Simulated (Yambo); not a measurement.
# TiSe2 (P-3m1) in Yambo: further runs, part 2 of 3

Yambo 5.3.0. Earlier steps stand in the parts before.

## Step 4: G0W0 quasiparticle levels, LDA

The COD entry that gives the cell may itself be a prediction, so a difference from it is no test against experiment.

File g0w00.in:

```
gw0
dyson
el_el_corr
rim_cut
HF_and_locXC
ppa
em1d
RandQpts= 1000000
RandGvec= 50 RL
EXXRLvcs= 86 Ry
VXCRLvcs= 86 Ry
Chimod= "HARTREE"
% BndsRnXp
 1 | 102 |
%
NGsBlkXp= 12 Ry
% LongDrXp
 1 | 1 | 1 |
%
PPAPntXp= 27.21138 eV
% GbndRnge
 1 | 102 |
%
GTermKind= "BG"
DysSolver= "n"
ExtendOut
% QPkrange
 1 | 1 | 18 | 25 |
 4 | 4 | 18 | 25 |
 6 | 6 | 18 | 25 |
%
```

File scf.in:

```
&CONTROL
  calculation = 'scf'
  prefix = 'pwscf'
  outdir = './tmp'
  pseudo_dir = './pseudo'
/
&SYSTEM
  ibrav = 0
  nat = 3
  ntyp = 2
  ecutwfc = 86
  nbnd = 31
  occupations = 'smearing'
  smearing = 'fd'
  degauss = 0.00367493
  force_symmorphic = .true.
/
&ELECTRONS
  conv_thr = 6d-10
  electron_maxstep = 120
  mixing_beta = 0.5
/
ATOMIC_SPECIES
Se    78.9710 Se.upf
Ti    47.8670 Ti.upf
CELL_PARAMETERS angstrom
   3.5360000000    0.0000000000    0.0000000000
  -1.7680000000    3.0622658278    0.0000000000
   0.0000000000    0.0000000000    6.0040000000
ATOMIC_POSITIONS crystal
Se     0.6666666667    0.3333333333    0.7448000000
Se     0.3333333333    0.6666666667    0.2552000000
Ti     0.0000000000    0.0000000000    0.0000000000
K_POINTS automatic
12 12 6 0 0 0
```

File nscf.in:

```
&CONTROL
  calculation = 'nscf'
  prefix = 'pwscf'
  outdir = './tmp'
  pseudo_dir = './pseudo'
/
&SYSTEM
  ibrav = 0
  nat = 3
  ntyp = 2
  ecutwfc = 86
  nbnd = 102
  occupations = 'smearing'
  smearing = 'fd'
  degauss = 0.00367493
  force_symmorphic = .true.
/
&ELECTRONS
  conv_thr = 1d-08
  diago_full_acc = .true.
  diago_thr_init = 1d-06
/
ATOMIC_SPECIES
Se    78.9710 Se.upf
Ti    47.8670 Ti.upf
CELL_PARAMETERS angstrom
   3.5360000000    0.0000000000    0.0000000000
  -1.7680000000    3.0622658278    0.0000000000
   0.0000000000    0.0000000000    6.0040000000
ATOMIC_POSITIONS crystal
Se     0.6666666667    0.3333333333    0.7448000000
Se     0.3333333333    0.6666666667    0.2552000000
Ti     0.0000000000    0.0000000000    0.0000000000
K_POINTS automatic
3 3 2 0 0 0
```

Potentials or basis: PseudoDojo 0.4.1 SR LDA standard.

Command:

```bash
OMP_NUM_THREADS=1 pw.x -in scf.in > scf.out
OMP_NUM_THREADS=1 pw.x -in nscf.in > nscf.out
cd tmp/pwscf.save; p2y; mv SAVE ../..; cd ../..
OMP_NUM_THREADS=1 yambo
OMP_NUM_THREADS=1 yambo -F g0w00.in -J g0w00 -C g0w00_out
```

Yambo's report:

```text
[... sections 02.01 to 02.04 as in the set-up run ...]

  [02.05] Energies & Occupations
  ==============================

  [X] === General ===
  [X] Electronic Temperature                        :  0.258606E-1   300.100    [eV K]
  [X] Bosonic    Temperature                        :  0.258606E-1   300.100    [eV K]
  [X] Finite Temperature mode                       : yes
  [X] El. density                                   :  0.67679E+24 [cm-3]
  [X] Fermi Level                                   :  9.878729 [eV]

  [X] === Gaps and Widths ===
  [X] Conduction Band Min                           :  9.878729 [eV]
  [X] Valence Band Max                              :  9.878729 [eV]
  [X] Filled Bands                                  :  19
  [X] Metallic Bands                                :  20  23
  [X] Empty Bands                                   :   24  102

  [X] === Metallic Characters ===
  [X] N of el / N of met el                         :  44.00000   4.61614
  [X] Average metallic occ.                         :  0.288509

  [WARNING] [X] Metallic system

 [03] Transferred momenta grid and indexing
 ==========================================

 IBZ Q-points                                      :   6
 BZ  Q-points                                      :  18

 K/Q-points units:
 rlu = crystal or reduced units; cc = cartesian coordinates; iku = interal k-units

 Q [1]          [rlu]:  0.000000  0.000000  0.000000
 Q [2]          [rlu]:  0.000000  0.000000 -0.500000
 Q [3]          [rlu]:  0.84636E-17  0.33333       0.0000
 Q [4]          [rlu]:  0.84636E-17  0.33333     -0.50000
 Q [5]          [rlu]:  0.333333  0.333333  0.000000
 Q [6]          [rlu]:  0.333333  0.333333 -0.500000

 [04] Coloumb potential Random Integration (RIM)
 ===============================================

  [04.01] RIM initialization
  ==========================

  * Diagonal components only detected *

  8 x (sBL volume)        :  0.251284 [a.u.]
  sBZ random points       :  1000000
  Points outside the sBZ  :   7980387
  RL volume               :  0.565389 [a.u.]
  Integrated volume       :  0.566778 [a.u.]

  [04.02] RIM integrals
  =====================

  Gamma point sphere radius             :  0.114465 [a.u.]
  Points outside the sphere             :   800056
  [Int_sBZ(q=0) 1/q^2]*(Vol_sBZ)^(-1/3) =:  7.684655
                                 should be <:  7.795600
  [WR./g0w00//ndb.RIM]------------------------------------------------------------
   Brillouin Zone Q/K grids (IBZ/BZ)                :   6  18   6  18
   Coulomb cutoff potential                         : none
   Coulombian RL components                         :   55
   Coulombian diagonal components                   : yes
   RIM random points                                :  1000000
   RIM  RL volume             [a.u.]                :  0.566778
[... 177 lines left out ...]
  [GW/PPA] G damping       :  0.100000 [eV]

  QP @ state[ 1 ] K range:  1  1
  QP @ state[ 1 ] b range:  18  25
  QP @ state[ 2 ] K range:   4   4
  QP @ state[ 2 ] b range:  18  25
  QP @ state[ 3 ] K range:   6   6
  QP @ state[ 3 ] b range:  18  25
[... 11 lines left out ...]
   :: Time ordering fails/rest    :  0.502250
   :: Mean rel dev of PP cond     :  0.404481
   Current Q-pt index             :   4
   :: PP condition fails/total    :  0.430940
   :: Time ordering fails/rest    :  0.501373
   :: Mean rel dev of PP cond     :  0.430938
   Current Q-pt index             :   5
   :: PP condition fails/total    :  0.370651
   :: Time ordering fails/rest    :  0.499902
   :: Mean rel dev of PP cond     :  0.370645
   Current Q-pt index             :   6
   :: PP condition fails/total    :  0.442073
   :: Time ordering fails/rest    :  0.501145
   :: Mean rel dev of PP cond     :  0.442067

  [08.02] QP properties and I/O
  =============================

  Legend (energies in eV)
  - B  : Band       - Eo  : bare energy
  - E  : QP energy  - Z   : Renormalization factor
  - So : Sc(Eo)     - S   : Sc(E)
  - dSp: Sc derivative precision

  - lXC: Local XC (Slater exchange(X)+Perdew & Wang(C))
  -nlXC: non-Local XC (Hartree-Fock)

  QP [eV] @ K [1] (iku):  0.000000  0.000000  0.000000
   B=18 Eo= -2.40 E= -2.56 E-Eo= -0.16 Re(Z)=0.74 Im(Z)=-0.172183E-2 nlXC= -18.1537 lXC= -16.1130 So=  1.83045
   B=19 Eo= -2.40 E= -2.56 E-Eo= -0.16 Re(Z)=0.74 Im(Z)=-0.173574E-2 nlXC= -18.1538 lXC= -16.1130 So=  1.82904
   B=20 Eo=  0.11 E= -0.51 E-Eo= -0.61 Re(Z)=0.77 Im(Z)=-0.154552E-2 nlXC= -14.1478 lXC= -14.7499 So= -1.39735
   B=21 Eo=  0.32 E=  0.74 E-Eo=  0.42 Re(Z)=0.72 Im(Z)=-0.189240E-2 nlXC= -12.3806 lXC= -18.9737 So= -6.01170
   B=22 Eo=  0.32 E=  0.74 E-Eo=  0.42 Re(Z)=0.72 Im(Z)=-0.189205E-2 nlXC= -12.3806 lXC= -18.9737 So= -6.01173
   B=23 Eo=  0.39 E= -0.21 E-Eo= -0.60 Re(Z)=0.77 Im(Z)=-0.154946E-2 nlXC= -13.8699 lXC= -14.9471 So= -1.84930
   B=24 Eo=  0.39 E= -0.21 E-Eo= -0.60 Re(Z)=0.77 Im(Z)=-0.155589E-2 nlXC= -13.8696 lXC= -14.9471 So= -1.84943
   B=25 Eo=  0.49 E=  0.82 E-Eo=  0.33 Re(Z)=0.72 Im(Z)=-0.207903E-2 nlXC= -11.3022 lXC= -18.0379 So= -6.28264

  QP [eV] @ K [4] (iku):  0.000000  0.333333 -0.500000
   B=18 Eo= -4.25 E= -4.70 E-Eo= -0.45 Re(Z)=0.75 Im(Z)=-0.445825E-2 nlXC= -16.7965 lXC= -13.1088 So=  3.08242
   B=19 Eo= -2.64 E= -3.01 E-Eo= -0.37 Re(Z)=0.76 Im(Z)=-0.222324E-2 nlXC= -16.8833 lXC= -14.4204 So=  1.97810
   B=20 Eo= -2.42 E= -2.66 E-Eo= -0.24 Re(Z)=0.75 Im(Z)=-0.120471E-2 nlXC= -18.1752 lXC= -15.7660 So=  2.08791
   B=21 Eo= -1.54 E= -2.12 E-Eo= -0.58 Re(Z)=0.77 Im(Z)=-0.161855E-2 nlXC= -16.6229 lXC= -13.9156 So=  1.94898
   B=22 Eo= -1.12 E= -1.61 E-Eo= -0.49 Re(Z)=0.76 Im(Z)=-0.163380E-2 nlXC= -16.8556 lXC= -14.7908 So=  1.42105
   B=23 Eo= -0.03 E=  0.13 E-Eo=  0.16 Re(Z)=0.73 Im(Z)=-0.187703E-2 nlXC= -13.9108 lXC= -17.2191 So= -3.08628
   B=24 Eo=  1.32 E=  1.57 E-Eo=  0.25 Re(Z)=0.71 Im(Z)=-0.144639E-2 nlXC= -12.7193 lXC= -19.5811 So= -6.51071
   B=25 Eo=  1.56 E=  1.82 E-Eo=  0.26 Re(Z)=0.71 Im(Z)=-0.356311E-2 nlXC= -12.3313 lXC= -19.5218 So= -6.81901

  QP [eV] @ K [6] (iku):  0.333333  0.500000 -0.500000
   B=18 Eo= -4.37 E= -4.81 E-Eo= -0.44 Re(Z)=0.75 Im(Z)= 0.152826E-2 nlXC= -16.4195 lXC= -12.7528 So=  3.08267
   B=19 Eo= -3.90 E= -4.34 E-Eo= -0.44 Re(Z)=0.75 Im(Z)=-0.159005E-2 nlXC= -16.7174 lXC= -13.1621 So=  2.96682
   B=20 Eo= -3.23 E= -3.78 E-Eo= -0.56 Re(Z)=0.75 Im(Z)=-0.108357E-2 nlXC= -16.2214 lXC= -12.6852 So=  2.79460
   B=21 Eo= -2.15 E= -2.49 E-Eo= -0.34 Re(Z)=0.75 Im(Z)=-0.234852E-2 nlXC= -18.1146 lXC= -15.5309 So=  2.13093
   B=22 Eo= -2.15 E= -2.49 E-Eo= -0.34 Re(Z)=0.75 Im(Z)=-0.234969E-2 nlXC= -18.1146 lXC= -15.5309 So=  2.12595
   B=23 Eo=  0.95 E=  1.30 E-Eo=  0.35 Re(Z)=0.71 Im(Z)=-0.344025E-2 nlXC= -11.7224 lXC= -19.2335 So= -7.02265
   B=24 Eo=  1.11 E=  1.38 E-Eo=  0.27 Re(Z)=0.72 Im(Z)=-0.300847E-2 nlXC= -12.1338 lXC= -18.9095 So= -6.39192
   B=25 Eo=  1.11 E=  1.39 E-Eo=  0.28 Re(Z)=0.71 Im(Z)=-0.235347E-2 nlXC= -12.1337 lXC= -18.9095 So= -6.38318

  [WR./g0w00//ndb.QP]-------------------------------------------------------------
   Lattice constants                                :   6.68207   5.78684  11.34592
   Coulomb cutoff potential                         : none
   Electronic Temperature                           :  300.1000 [K]
   Bosonic    Temperature                           :  300.1000 [K]
   Green`s function   energies                      : Slater exchange(X)+Perdew & Wang(C)
   wavefunctions                                    : Slater exchange(X)+Perdew & Wang(C)
   PPA    diel. fun.  energies                      : Slater exchange(X)+Perdew & Wang(C)
   wavefunctions                                    : Slater exchange(X)+Perdew & Wang(C)
   QP tot states                                    :  24
   GW solver                                        : Newton
   GW approximation                                 : PPA
   PPA imaginary Energy                             :  27.21138 ev
   RIM G`s                                          :   55
   RIM random pts                                   :  1000000
   dS/dw steps                                      :  2
   dS/dw step                                       :  0.100000 ev
   X G`s                                            :   325 used
   X G`s                                            :   325 disk
   X bands                                          :    1  102
   X poles                                          :  100.0000 o/o
   X e/h E range                                    : -1.000000 -1.000000 ev
   X Hxc Kernel                                     : HARTREE
   X BZ energy Double Grid                          : no
   X Optical Averaged directions                    : none
   Sc/G bands                                       :    1  102
   Sc/G damping                                     :  0.100000 ev
   Sc bands terminator                              : yes
   Sc terminator kind                               : BG
   Sc Terminator pole                               :  40.81708
   Sx RL components                                 :   5841

   QP @ state[ 1 ] K range                          :  1  1
   QP @ state[ 1 ] b range                          :  18  25
   QP @ state[ 2 ] K range                          :   4   4
   QP @ state[ 2 ] b range                          :  18  25
   QP @ state[ 3 ] K range                          :   6   6
   QP @ state[ 3 ] b range                          :  18  25
   GF energies kind                                 : Slater exchange(X)+Perdew & Wang(C)
   GF WF`s kind                                     : Slater exchange(X)+Perdew & Wang(C)
   Xs energies kind                                 : Slater exchange(X)+Perdew & Wang(C)
   Xs WF`s kind                                     : Slater exchange(X)+Perdew & Wang(C)
```

Wall time 9.3 min (1 thread of Arm Neoverse V2, shared host); peak memory 0.4 GiB.

What came out:

* Band gap on the k mesh, mean-field level: none (metal or under the smearing width)

Quasiparticle terms (eV):
| k point | band | Kohn-Sham level | Vxc | Σx | Σc | Z | result |
| --- | --- | --- | --- | --- | --- | --- | --- |
| (0.000, 0.000, 0.000) | 18 | -2.40 | -16.11 | -18.15 | 1.83 | 0.74 | -2.56 |
| (0.000, 0.000, 0.000) | 19 | -2.40 | -16.11 | -18.15 | 1.83 | 0.74 | -2.56 |
| (0.000, 0.000, 0.000) | 20 | 0.11 | -14.75 | -14.15 | -1.40 | 0.77 | -0.51 |
| (0.000, 0.000, 0.000) | 21 | 0.32 | -18.97 | -12.38 | -6.01 | 0.72 | 0.74 |
| (0.000, 0.000, 0.000) | 22 | 0.32 | -18.97 | -12.38 | -6.01 | 0.72 | 0.74 |
| (0.000, 0.000, 0.000) | 23 | 0.39 | -14.95 | -13.87 | -1.85 | 0.77 | -0.21 |
| (0.000, 0.000, 0.000) | 24 | 0.39 | -14.95 | -13.87 | -1.85 | 0.77 | -0.21 |
| (0.000, 0.000, 0.000) | 25 | 0.49 | -18.04 | -11.30 | -6.28 | 0.72 | 0.82 |
| (0.000, 0.333, -0.500) | 18 | -4.25 | -13.11 | -16.80 | 3.08 | 0.75 | -4.70 |
| (0.000, 0.333, -0.500) | 19 | -2.64 | -14.42 | -16.88 | 1.98 | 0.76 | -3.01 |
| (0.000, 0.333, -0.500) | 20 | -2.42 | -15.77 | -18.18 | 2.09 | 0.75 | -2.66 |
| (0.000, 0.333, -0.500) | 21 | -1.54 | -13.92 | -16.62 | 1.95 | 0.77 | -2.12 |
| (0.000, 0.333, -0.500) | 22 | -1.12 | -14.79 | -16.86 | 1.42 | 0.76 | -1.61 |
| (0.000, 0.333, -0.500) | 23 | -0.03 | -17.22 | -13.91 | -3.09 | 0.73 | 0.13 |
| (0.000, 0.333, -0.500) | 24 | 1.32 | -19.58 | -12.72 | -6.51 | 0.71 | 1.57 |
| (0.000, 0.333, -0.500) | 25 | 1.56 | -19.52 | -12.33 | -6.82 | 0.71 | 1.82 |
| (0.333, 0.333, -0.500) | 18 | -4.37 | -12.75 | -16.42 | 3.08 | 0.75 | -4.81 |
| (0.333, 0.333, -0.500) | 19 | -3.90 | -13.16 | -16.72 | 2.97 | 0.75 | -4.34 |
| (0.333, 0.333, -0.500) | 20 | -3.23 | -12.69 | -16.22 | 2.79 | 0.75 | -3.78 |
| (0.333, 0.333, -0.500) | 21 | -2.15 | -15.53 | -18.11 | 2.13 | 0.75 | -2.49 |

Caveat: the k mesh is coarse (spacing up to 0.68 Å⁻¹), so the values aren't converged; the potentials hold a filled d shell without the s and p states of that shell, which can shift GW gaps by tenths of an eV, either way; the plasmon-pole model is rough for a metal; the screening block or the number of bands is too small for a converged GW gap; the ground state has no gap, which makes the many-body step unreliable; this version prints the column dSc/dw multiplied by 27.2; the terminator is approximate in this version, by hundredths of an eV.

## Step 5: Optical spectrum, LDA

File optics1.in:

```
optics
chi
Chimod= "HARTREE"
% BndsRnXd
 1 | 47 |
%
NGsBlkXd= 3 Ry
% LongDrXd
 1 | 0 | 0 |
%
% QpntsRXd
 1 | 1 |
%
% EnRngeXd
 0 | 20 | eV
%
% DmRngeXd
 0.1 | 0.1 | eV
%
ETStpsXd= 200
```

scf.in is that of step 4.

nscf.in is that of step 4.

Potentials or basis: PseudoDojo 0.4.1 SR LDA standard.

Command:

```bash
OMP_NUM_THREADS=1 pw.x -in scf.in > scf.out
OMP_NUM_THREADS=1 pw.x -in nscf.in > nscf.out
cd tmp/pwscf.save; p2y; mv SAVE ../..; cd ../..
OMP_NUM_THREADS=1 yambo
OMP_NUM_THREADS=1 yambo -F optics1.in -J optics1 -C optics1_out
```

Yambo's report:

```text
[... sections 02.01 to 02.04 as in the set-up run ...]

  [02.05] Energies & Occupations
  ==============================

  [X] === General ===
  [X] Electronic Temperature                        :  0.258606E-1   300.100    [eV K]
  [X] Bosonic    Temperature                        :  0.258606E-1   300.100    [eV K]
  [X] Finite Temperature mode                       : yes
  [X] El. density                                   :  0.67679E+24 [cm-3]
  [X] Fermi Level                                   :  9.878729 [eV]

  [X] === Gaps and Widths ===
  [X] Conduction Band Min                           :  9.878729 [eV]
  [X] Valence Band Max                              :  9.878729 [eV]
  [X] Filled Bands                                  :  19
  [X] Metallic Bands                                :  20  23
  [X] Empty Bands                                   :   24  102

  [X] === Metallic Characters ===
  [X] N of el / N of met el                         :  44.00000   4.61614
  [X] Average metallic occ.                         :  0.288509

  [WARNING] [X] Metallic system

 [03] Transferred momenta grid and indexing
 ==========================================

 IBZ Q-points                                      :   6
 BZ  Q-points                                      :  18

 K/Q-points units:
 rlu = crystal or reduced units; cc = cartesian coordinates; iku = interal k-units

 Q [1]          [rlu]:  0.000000  0.000000  0.000000
 Q [2]          [rlu]:  0.000000  0.000000 -0.500000
 Q [3]          [rlu]:  0.84636E-17  0.33333       0.0000
 Q [4]          [rlu]:  0.84636E-17  0.33333     -0.50000
 Q [5]          [rlu]:  0.333333  0.333333  0.000000
 Q [6]          [rlu]:  0.333333  0.333333 -0.500000

 [WARNING] [Xd] User bands 1-47 break level degeneracy

 [04] Dipoles
 ============

  [04.01] Setup: observables and procedures
  =========================================

  [WARNING] [x,Vnl] slows the Dipoles computation. To neglect it rename the ns.kb_pp file
  [WF-Oscillators/G space/Transverse up loader] Normalization (few states)  min/max  :  0.30358E-17   1.0000

  [WR./optics1//ndb.dipoles]------------------------------------------------------
   Brillouin Zone Q/K grids (IBZ/BZ)                :   6  18   6  18
   RL vectors                                       :   7235 [WF]
   Fragmentation                                    : yes
   Electronic Temperature                           :  300.1000 [K]
   Bosonic    Temperature                           :  300.1000 [K]
   DIP band range                                   :    1   47
   DIP band range limits                            :  23  20
   DIP e/h energy range                             : -1.000000 -1.000000 [eV]
   RL vectors in the sum                            :   7235
   [r,Vnl] included                                 : yes
   Bands ordered                                    : yes
   Direct v evaluation                              : no
   Approach used                                    : G-space v
   Dipoles computed                                 : R V P [G-space]
   Wavefunctions                                    : Slater exchange(X)+Perdew & Wang(C)

  [WARNING] [r,Vnl^pseudo] included in position and velocity dipoles.

  [WARNING] In case H contains other non local terms, these are neglected

 [05] Optics
 ===========

 [X-CG] R(p) Tot o/o(of R):   2036  10254    100

 [WARNING] The system is a metal but Drude term not included.
```

o-optics1.eps_q1_inv_rpa_dyson:

```text
# Absorption @ Q(1):   1.00000000      0.00000000      0.00000000    [q->0 direction]
#
# [ X ] Hartree size                              :   43
# [GEN] GF Energies                               : Slater exchange(X)+Perdew & Wang(C)
# [GEN] Green`s Function                          : Retarded
#
# [GEN] Gauge                                     : Length
# [GEN] [r,Vnl] included                          : yes
#
#    E[1] [eV]          Im(eps)            Re(eps)            Im(eps_o)          Re(eps_o)
#
        0.000000          -0.258827E-7        34.32721           0.57681E-15        35.42954
        0.100503           3.992868           33.06386           4.041893           34.16219
        0.201005           3.746489           29.10929           3.809396           30.19634
        0.301508           2.021714           29.60059           2.090950           30.73194
        0.402010           1.791345           31.06500           1.887144           32.27126
        0.502513           2.123556           32.85413           2.264695           34.16984
[... 192 lines left out ...]
        19.89950           0.384715          -0.204642           0.163910          -0.040555
        20.00000           0.402899          -0.036126           0.215553           0.022867
#
```

It took 3.8 min on 1 thread of Arm Neoverse V2, shared host; peak memory 0.31 GiB.

What came out:

- Band gap on the k mesh, mean-field level: none (metal or under the smearing width)

Dielectric function (along the field direction of the input):
```csv
energy (eV),real part,imaginary part
0.30,29.60,2.02
0.90,49.50,11.45
1.61,-37.05,26.22
2.31,5.36,7.17
3.02,-1.05,6.99
3.62,1.88,6.78
4.32,2.36,7.00
5.03,-2.67,7.05
5.73,-1.36,2.18
6.33,2.47,1.29
7.04,3.64,2.26
7.74,2.06,4.05
8.44,-7.96,11.44
9.05,-6.34,7.30
9.75,-2.17,0.87
10.45,-1.42,2.46
11.16,-0.79,1.42
11.76,-1.40,3.18
12.46,-1.11,0.61
13.17,-0.36,0.71
13.87,0.07,0.84
14.47,0.05,0.94
15.18,-0.37,0.88
15.88,0.00,0.82
16.58,-0.01,0.52
17.19,0.40,1.17
17.89,0.19,0.67
18.59,-0.39,1.09
19.30,-0.28,0.67
20.00,-0.04,0.40
```

Caveat: the k mesh is coarse (spacing up to 0.68 Å⁻¹), so the values aren't converged; the intraband (Drude) term of the metal is left out; the ground state has no gap, which makes the many-body step unreliable; spectra need much finer meshes, so this one isn't converged; these spectra lack excitons.

[end of part 2 of 3]
